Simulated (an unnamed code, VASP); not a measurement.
**One calculation of InAs, two programs**

The input INCAR:

```
ALGO = Normal
EDIFF = 1E-6
EDIFFG = -0.02
ENCUT = 600
GGA = RE
IBRION = 2
ISIF = 3
ISMEAR = -1
LASPH = T
LCHARG = F
LREAL = F
LWAVE = F
NELM = 80
NSW = 60
PREC = Accurate
SIGMA = 0.05
```

File KPOINTS:

```
k-points
0
Gamma
  7 7 4
```

File POSCAR:

```
InAs
1.0
    4.3113997005      0.0000000000      0.0000000000
   -2.1556998503      3.7337816665      0.0000000000
    0.0000000000      0.0000000000      7.0887855800
In As
2 2
Direct
    0.3333333333      0.6666666667      0.0005881400
    0.6666666667      0.3333333333      0.5005881400
    0.3333333333      0.6666666667      0.3749118600
    0.6666666667      0.3333333333      0.8749118600
```

input.yaml

```yaml
crystal:
  lattice:
    - [4.3113997005, 0.0, 0.0]
    - [-2.1556998503, 3.7337816665, 0.0]
    - [0.0, 0.0, 7.08878558]
  atoms:
    - { symbol: In, position: [0.3333333333, 0.6666666667, 0.00058814] }
    - { symbol: In, position: [0.6666666667, 0.3333333333, 0.50058814] }
    - { symbol: As, position: [0.3333333333, 0.6666666667, 0.37491186] }
    - { symbol: As, position: [0.6666666667, 0.3333333333, 0.87491186] }
hamiltonian:
  xc: revpbe
  pseudopotentials: { kind: paw }
kpoints:
  mp_grid: { grid: [7, 7, 4] }
scf:
  occupations: { method: fermi_dirac, width: 0.05 }
output:
  forces: true
  stress: true
  write_density: true
  write_potential: true
  elf: true
  volumetric_format: npy
relax:
  f_tol: 0.01
  max_steps: 40
  cell: { stress_tol: 0.05 }
```

Measurements of this composition are mostly on another form, of space group No. 216.

Alike in both runs: task relaxation of cell and atoms; functional revPBE; k mesh 7 × 7 × 4; occupations fermi-dirac, width 0.05 eV; no spin polarisation.

```csv
,VASP,unnamed code
version,VASP 6.6.1,unnamed code
potentials or method,"VASP PAW PBE potentials, release 64 (In_d, As)",unnamed-code PAW
plane-wave cutoff (eV),600,420
valence electrons in the cell,36,56
```

The unnamed code gave:

```
gap on the k mesh at the Fermi level, each at its own relaxed structure (eV) : none
relaxed volume (Å³/atom)                                                     : 30.33
relaxed cell length with the largest relative difference (Å)                 : 7.227
energy change over the relaxation (meV/atom)                                 : -17
```

Question: What did VASP give for the same quantities?

Answer: gap on the k mesh at the Fermi level, each at its own relaxed structure (eV): none; relaxed volume (Å³/atom): 30.35; relaxed cell length with the largest relative difference (Å): 7.234; energy change over the relaxation (meV/atom): -17.

A gap of «none» marks a metal or a gap that the smearing closes. The two sets of potentials don't hold the same shells in valence.

Caveats: this crystal is a semiconductor, whose small gap the functional closes, so the metal is an error of the method; the PAW data sets were made with another functional, which shifts forces and pressure a little (VASP); the plane-wave basis is chosen anew once the cell has moved, so the energies of steps on either side of that aren't comparable (unnamed code); the PAW data sets come from PBE, with cores solved anew for the run's functional, which leaves a small shift of forces and pressure (unnamed code).

Run times:

|  | VASP | unnamed code |
| --- | --- | --- |
| wall time | not given | 36 s |
| run on | 1 core | 2 threads |
| processor | Intel Xeon Platinum 8175M (Skylake/Cascade Lake) | Intel Xeon at 2.5 GHz (Skylake/Cascade Lake) |
| launch command | `mpirun -np 1 vasp_std > vasp.out` | `dft run input.yaml --threads 2 --pin off --max-ram 5632MiB --backend cpu --events-out ev --progress --plain --runs-dir out` |

Each time is that of a single run on a shared host, so it is rough. The unnamed code's time covers its whole relaxation, of 5 steps. The unnamed code was a development build.
